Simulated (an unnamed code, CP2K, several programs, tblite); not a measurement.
Energy against volume for SrC2 (I4/mmm) from a database of computed structures, at fixed shape and fractional coordinates, computed by several methods (PBE and r2SCAN, where shown, with plane waves in the unnamed code); the cell shown is that of r2SCAN. With free coordinates or axes held, a curve is too stiff, and on another method's shape its minimum isn't the method's own volume. The symmetry is I4/mmm (No. 139, tetragonal); conventional cell a = 4.101 Å, c = 6.806 Å, 19.08 Å³ an atom. Sr is surrounded by 10 C at 2.78–2.97 Å; C is surrounded by 1 C at 1.25 Å and 5 Sr at 2.78–2.97 Å. The values are computed, spin-unpolarised, and not measurements. Energies count from each curve's lowest point; fits are third-order Birch-Murnaghan.

```
CELL_PARAMETERS angstrom
-2.05048 2.05048 3.40293
2.05048 -2.05048 3.40293
2.05048 2.05048 -3.40293
ATOMIC_POSITIONS crystal
Sr 0.00000 0.00000 0.00000
C 0.40796 0.40796 0.00000
C 0.59204 0.59204 0.00000
```

PBE/DZVP (CP2K), on the shape of the cell shown:
```csv
V (Å³/atom),E (meV/atom)
16.787,96.03
17.932,23.49
19.077,0.00
20.221,13.19
21.366,53.91
```
V₀ = 19.18 Å³ an atom and B₀ = 83 GPa.

PBE, on the shape of its own relaxed cell:

| V (Å³/atom) | E (meV/atom) |
| --- | --- |
| 18.118 | 19.09 |
| 18.696 | 4.57 |
| 19.274 | 0.00 |
| 19.852 | 3.97 |
| 20.431 | 15.35 |

V₀ = 19.28 Å³ an atom and B₀ = 79 GPa.

**Question.** GFN2-xTB (tblite), on the shape of the cell shown, as a cluster of 48 atoms at the zone centre, gives
```tsv
V (Å³/atom)	E (meV/atom)
16.787	9.71
17.932	0.00
19.077	16.31
20.221	50.54
21.366	96.08
```
This method gives a far smaller gap than DFT, or none.
What equilibrium volume and bulk modulus follow?

**Answer.** V₀ = 17.72 Å³ an atom and B₀ = 61 GPa.

r2SCAN, on the shape of its own relaxed cell:
```tsv
V (Å³/atom)	E (meV/atom)
17.932	19.80
18.504	4.69
19.077	0.00
19.649	4.30
20.221	16.36
```
V₀ = 19.08 Å³ an atom and B₀ = 84 GPa.

light PBE (260 eV and a coarse mesh), on the shape of the cell shown:
```tsv
V (Å³/atom)	E (meV/atom)
17.550	53.29
18.314	19.71
19.077	0.00
19.840	5.05
20.603	15.63
21.366	38.85
```
The points scatter about the fit by more than 0.3 meV an atom, since at so low a cutoff the number of plane waves jumps with the volume, so no fit is quoted.

Wall times, where recorded: PBE single point in the unnamed code (11 runs, 3 atoms), 0.63 to 2.8 s each on 2 threads; r2SCAN single point in the unnamed code (5 runs, 3 atoms), 6.9 to 7.9 s each on 2 threads. They ran on Arm Neoverse N1. Each time covers all that its run computed. The hosts were shared, and the unnamed code was a development build.
